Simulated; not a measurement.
# NbB2 under changes of volume

One of the cells (9.089 Å³/atom); the others are scaled copies at fixed shape and fractional positions:

```
Nb B
1.0
     3.08600    0.00000    0.00000
    -1.54300    2.67255    0.00000
     0.00000    0.00000    3.30600
Nb B
1 2
Direct
  0.00000 0.00000 0.00000
  0.66667 0.33333 0.50000
  0.33333 0.66667 0.50000
```

| Item | Value |
| --- | --- |
| Program | unnamed code |
| Functional | r2SCAN |
| Potentials or basis | all-electron LAPW, scalar-relativistic |
| Cutoff | 271 eV (chosen from the basis error) |
| Basis error allowed | 0.002 eV/atom |
| k mesh | 10 × 10 × 8 |
| Occupations | fermi-dirac, width 0.05 eV |
| Spin | no spin polarisation |

```csv
volume (Å³/atom),energy over the lowest point (meV/atom),pressure (GPa)
8.543,?,?
8.725,27.96,18.7
8.907,10.98,11.4
9.089,1.90,4.8
9.271,0.00,-1.3
9.452,4.59,-6.7
9.634,15.09,-11.7
```

Problem. What does the run at 8.543 Å³/atom give?

Solution. Energy over the lowest point 53.70 meV/atom; pressure 26.8 GPa.

Worked out: A Birch-Murnaghan fit of order 3 (a polynomial in V^(-2/3)) to the other rows has its minimum at 9.23 Å³/atom with B0 = V·E''(V) = 297 GPa and B' = 3.9 at fixed shape and positions, which overstates the stiffness. It gives 53.67 meV/atom at 8.543 Å³/atom, against the run's 53.70, and -dE/dV = 26.7 GPa, against 26.8.

Energies are extrapolated to zero smearing.

The runs don't all hold the same shells in valence.

Time and hardware: 7 timed runs behind this (r2SCAN single point; inputs of 3 atoms) took 5.5 to 6.9 s of wall time each (median 5.9 s), on 2 threads of AMD EPYC 7R13 (Zen 3). Launch command: `dft run input.yaml --threads 2 --pin off --max-ram 8192MiB --backend cpu --events-out ev --progress --plain --runs-dir out`. The hosts were shared, and the program was a development build.
